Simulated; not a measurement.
**Several inputs for PBr₅**

Cell: an entry of the Crystallography Open Database (COD) whose atoms were relaxed with PBE, the cell held.

Space group Pbcm (No. 57); a = 5.6200, b = 16.9100, c = 8.2900 Å.

```
site  Wyckoff  site symmetry       x       y       z
   P       4d            ..m  0.0446  0.1379  0.2500
 Br5       4d            ..m  0.5909  0.4050  0.2500
 Br9       8e              1  0.2712  0.1297  0.0334
Br17       4d            ..m  0.7972  0.0380  0.2500
Br21       4d            ..m  0.8391  0.2496  0.2500
```

One atom of each set is listed.

Reference run. Method: Kohn–Sham DFT, PBE, plane waves and PAW, scalar-relativistic, 420 eV cutoff, Γ-centred 5×2×4 k-points, Fermi–Dirac smearing 0.02 eV.

It gives V_zz (10²¹ V/m²) Br9 75.9 (η 0.01), P 0.57 (η 0.44), among others. Each of these runs changes the input as listed (caps on SCF iterations aside):

A. crystal.symmetry: not typed → {detect: false}
B. total_charge: not typed → -1; hamiltonian.xc: pbe → r2scan; kpoints.mp_grid.grid: [5, 2, 4] → [3, 1, 3]

Problem. Which of these changes matter for the gradients?

Solution. 

```csv
run,Br9 V_zz (η),P V_zz (η),"largest change of a gradient tensor, all atoms",note
A,75.9 (0.01),0.57 (0.44),0.00,converged
B,71.1 (0.01),0.43 (0.09),5.67,converged; another functional; cutoff taken 500 eV; cell charge -1 on a uniform background; no gap left; mesh coarser than the reference's; odd number of electrons without spin polarisation
```

Run B moves them most, on Br21 (V_zz from 75.6 to 69.9); against its own size the tensor moves most on P among sites above 0.3 (by 0.27, V_zz from 0.57 to 0.43).

Run B changes total_charge, hamiltonian.xc, kpoints.mp_grid.grid together, so the table can't tell their shares apart.

On the reference run: The database positions were far from equilibrium, so the relaxed structure may not be the compound's real one.

Run times: 3 timed runs behind this (inputs of 24 atoms) needed 58 s to 6.4 min of wall time each, on one thread of Intel Xeon Platinum 8488C (Sapphire Rapids). Launch command: `dft run input.yaml --threads 1 --pin off --max-ram 3072MiB --backend cpu --events-out ev --progress --plain --runs-dir out`. The hosts were shared, so the times are rough. The program was a development build.
